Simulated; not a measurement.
ZrIr$_{3}$, DFT, LDA, all-electron LAPW, scalar-relativistic, run on 1 thread of Arm Neoverse V2 on a shared host.

The geometry is COD entry 1523584, unchecked; take it as a test cell. The listed cell was then made from it by scaling, straining or moving an atom.

Command: `dft run input.yaml --threads 1 --pin off --max-ram 4096MiB --backend cpu --events-out ev --progress --plain --runs-dir out`

```yaml
crystal:
  lattice:
    - [3.8612, 0.0, 0.0]
    - [0.0, 3.8612, 0.0]
    - [0.0, 0.0, 3.94]
  atoms:
    - { symbol: Zr, position: [0.0, 0.0, 0.0] }
    - { symbol: Ir, position: [0.0, 0.5, 0.5] }
    - { symbol: Ir, position: [0.5, 0.0, 0.5] }
    - { symbol: Ir, position: [0.5, 0.5, 0.0] }
kpoints:
  mp_grid: { grid: [9, 9, 9] }
  band_path:
    path:
      - [0.0, 0.0, 0.0]
      - [0.0, 0.5, 0.0]
      - [0.5, 0.5, 0.0]
      - [0.0, 0.0, 0.0]
      - [0.0, 0.0, 0.5]
      - [0.0, 0.5, 0.5]
      - [0.5, 0.5, 0.5]
      - [0.0, 0.0, 0.5]
      - [0.0, 0.5, 0.0]
    npoints: 5
scf:
  occupations: { method: fermi_dirac, width: 0.03 }
hamiltonian:
  xc: lda
  pseudopotentials: { kind: all_electron, lapw: { basis_error: 0.001 } }
output:
  forces: true
  stress: true
  eigenvalues: true
```

Question: How large is the problem that the program sets up?

Answer: 75 irreducible k-points, 619 plane waves at Γ, 91 bands.

Question: About how long does it take, and how much memory does it use?

Answer: 3.5 min of wall time for 13 SCF iterations, with a peak of 1.1 GiB. Times on shared machines scatter by tens of per cent.
